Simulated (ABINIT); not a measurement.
A calculation with ABINIT 10.8.3 (patched build) of PrS (native input, structure from a POSCAR):

File run.abi:

```
pp_dirpath "./"
pseudos "Pr.GGA_PBE-JTH.xml, S.GGA_PBE-JTH.xml"

structure "poscar:POSCAR"
natom 2

ecut 20.0
pawecutdg 40.0

kptopt 1
ngkpt 8 8 8
nshiftk 1
shiftk 0.0 0.0 0.0

ixc 11

nband 17
occopt 3
tsmear 0.00183747

nsppol 2
spinat
     0.0000000000     0.0000000000     2.0000000000
     0.0000000000     0.0000000000     0.0000000000

nstep 100
tolvrs 1.0e-9

iomode 3
prtwf 0
prteig 0
prtebands 0
enunit 2
prtden 1
prtvha 1
prtvclmb 1
prtpot 1
```

File POSCAR:

```
PrS
1.0
    0.0000000000      2.8666000000      2.8666000000
    2.8666000000      0.0000000000      2.8666000000
    2.8666000000      2.8666000000      0.0000000000
Pr S
1 1
Direct
    0.0000000000      0.0000000000      0.0000000000  Pr
    0.5000000000      0.5000000000      0.5000000000  S
```

Potentials or basis: JTH PAW PBE v2.0.

Launch:

```console
$ abinit run.abi > log 2>&1
```

Task: Write the same calculation in another form: ASE script, structure from a POSCAR.

Result: As run:

The input run.py:

```python
import json, os
import numpy as np
from ase.units import GPa
from ase.calculators.abinit import Abinit, AbinitProfile
from ase.io import read

atoms = read('POSCAR')
atoms.set_initial_magnetic_moments([2.0, 0.0])

profile = AbinitProfile(command='abinit', pp_paths=[os.path.abspath('pseudos')])
params = dict(
    pps='pawxml', xc='PBE',
    ecut=544.2277,
    pawecutdg=1088.4554,
    kptopt=1,
    ngkpt=[8, 8, 8],
    nshiftk=1,
    shiftk=[0.0, 0.0, 0.0],
    ixc=11,
    nband=17,
    occopt=3,
    tsmear=0.05,
    nstep=100,
    tolvrs=1e-09,
    prtwf=0,
    prtden=0,
)

atoms.calc = Abinit(profile=profile, directory='run', **params)
energy = atoms.get_potential_energy()
forces = atoms.get_forces()
stress = atoms.get_stress()
print(f'energy {energy:.6f} eV')
print('forces (eV/A)')
print(np.round(forces, 5))
print('stress (GPa, Voigt, tension positive)', np.round(stress / GPa, 4))
json.dump(dict(energy=energy, forces=forces.tolist(), stress=stress.tolist(), cell=atoms.cell.tolist(), frac=atoms.get_scaled_positions(wrap=False).tolist()), open('results.json', 'w'))
```

Contents of POSCAR:

```
PrS
1.0
    0.0000000000      2.8666000000      2.8666000000
    2.8666000000      0.0000000000      2.8666000000
    2.8666000000      2.8666000000      0.0000000000
Pr S
1 1
Direct
    0.0000000000      0.0000000000      0.0000000000
    0.5000000000      0.5000000000      0.5000000000
```

Potentials or basis: JTH PAW PBE v2.0.

Command:

```bash
$ python run.py
```

Both were run:

|  | native input, structure from a POSCAR | ASE script, structure from a POSCAR |
| --- | --- | --- |
| Pressure | -1.9 GPa | -1.9 GPa |
| Band gap on the k mesh | none (metal or under the smearing width) | none (metal or under the smearing width) |
| Net moment | 0.16 μB per cell | 0.16 μB per cell |
| Site moments | Pr +0.16; S -0.00 μB | Pr +0.16; S -0.00 μB |
| Valence electrons inside the program's atomic spheres | Pr 10.17; S 3.61 | Pr 10.17; S 3.61 |

Keys that steer only the numerical path or the files written may differ.

Caveat: the magnetic or orbital state may not be the lowest; spin-orbit coupling is left out, which moves the levels of the heavy elements; without U or exact exchange the f levels are misplaced, which can close gaps and shift moments and volumes.

Two timed runs behind this (PBE single point; inputs of 2 atoms) took 1.7 min of wall time each, on one thread of Arm Neoverse V2. The hosts were shared with other jobs.
